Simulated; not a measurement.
## In2Au: a fit and a missing row

In2Au, Fm-3m, a = 6.540 Å. The structure is a COD entry; whether it is the stable form wasn't checked. The program: PBEsol, PAW, 420 eV, Γ-centred 12×12×12 mesh on 3 atoms, Gaussian smearing 0.10 eV; no spin polarisation. Symmetry fixes shape and atoms, so the cell is only scaled; pressure is positive in compression.

| V (Å³/atom) | P (GPa) |
| --- | --- |
| 20.513 | 12.88 |
| 21.212 | 8.50 |
| 21.912 | 5.02 |
| 22.611 | 2.20 |
| 23.310 | -0.05 |
| 24.010 | ? |
| 24.709 | -3.28 |
| 25.641 | -4.94 |

Question: Take V0 = 23.310 Å³/atom, count pressures from its P0 = -0.05 GPa, fit the third-order Birch–Murnaghan form to the other rows, and predict the missing pressure.

Answer: With the Eulerian strain f = ½[(V0/V)^(2/3) − 1] and y = (P − P0)/[3f(1 + 2f)^(5/2)], the form is the line y = B0 + 1.5 B0 (B0′ − 4) f. Rows (f, y): 0.04448, 78.3; 0.03245, 75.1; 0.02105, 72.4; 0.01025, 69.6; -0.01906, 62.3; -0.03078, 62.1. Means f = 0.009732, y = 69.967; Σ(Δf)² = 0.004322, ΣΔfΔy = 0.9730; the slope is their ratio. y = 67.78 + 225.1 f GPa, so B0 = 67.8 GPa and B0′ = 4 + 2 × (225.1)/(3 × 67.78) = 6.21. At V = 24.010, f = -0.00977, y = 65.58 and P = -1.88 GPa. The run gave -1.80 GPa, so the fit is 0.08 GPa too low, within twice the rms miss on the fitted rows (0.06 GPa).

Spin–orbit coupling is left out, which can shift energies with elements as heavy as these.

Wall times with 3 atoms in the input, where recorded: PBEsol single point (7 runs), 3.2 to 8.5 s each; PBEsol cell relaxation, 27 s. They ran on one thread of Arm Neoverse V2 or Intel Xeon 6975P-C (Granite Rapids). The times give a sense of scale, and aren't a controlled comparison. The hosts were shared, so the times are rough. The program was a development build.
